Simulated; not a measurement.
Runs of the program on LiMnAs. It takes space group P4/nmm (No. 129, tetragonal). The conventional cell has a = 4.263 Å, b = 4.263 Å, c = 6.179 Å, α = 90.00°, β = 90.00°, γ = 90.00°. As (site symmetry 4mm) is surrounded by 4 Mn at 2.60 Å and 4 Li at 2.66 Å. Mn (site symmetry -4m2) is surrounded by 4 As at 2.60 Å. Around Li (site symmetry -4m2) lie 4 As at 2.66 Å and 4 Li at 3.01 Å.

```csv
task,level,spin,cell,k mesh,points for each segment of the path,gap on the mesh (eV),pressure (GPa),moment (μB),largest force (eV/Å)
relaxation of cell and atoms,LDA,"collinear, ferromagnetic start",relaxed,6 × 6 × 5,-,none,0.0,2.78,-
band structure,LDA,"non-collinear, ferromagnetic start, SOC",as given,5 × 5 × 4,14,none,(c),7.99,(a)
band structure,PBE,"non-collinear, ferromagnetic start, SOC",as given,5 × 5 × 4,14,none,-1.9,8.40,0.45
band structure,PBEsol,"non-collinear, ferromagnetic start, SOC",as given,5 × 5 × 4,14,none,(b),8.36,0.73
```

Alike in all rows: potentials or basis built-in PAW; cutoff (eV) 420; smearing fermi-dirac 0.05 eV.

Question: Fill in the values left out.

Answer: (a) 1.06; (b) -4.4; (c) -7.7.

Caveats: the PAW data sets come from PBE, with cores solved anew for the run's functional, which leaves a small shift of forces and pressure (some runs); the thresholds are loose for stress (some runs); the plane-wave basis is chosen anew once the cell has moved, so the energies of steps on either side of that aren't comparable (some runs); forces of over 1 eV/Å show positions far from the minimum, so gaps and moduli don't describe the material at rest (some runs).

A k mesh can miss the band edges, and rows without SOC leave out spin-orbit coupling on As.

A gap of «none» marks a metal or a gap under the smearing width.

Wall-clock times with 6 atoms in the input: LDA cell relaxation, 30 s; LDA band structure with spin-orbit coupling, 76 s; PBE band structure with spin-orbit coupling, 92 s; PBEsol band structure with spin-orbit coupling, 2.4 min. They ran on 2 threads of AMD EPYC 9R45 (Zen 5) or Intel Xeon Platinum 8175M (Skylake/Cascade Lake). Launch command: `dft run input.yaml --threads 2 --pin off --max-ram 5632MiB --backend cpu --events-out ev --progress --plain --runs-dir out`. Each time covers all that its run computed. The hosts were shared, and the program was a development build.
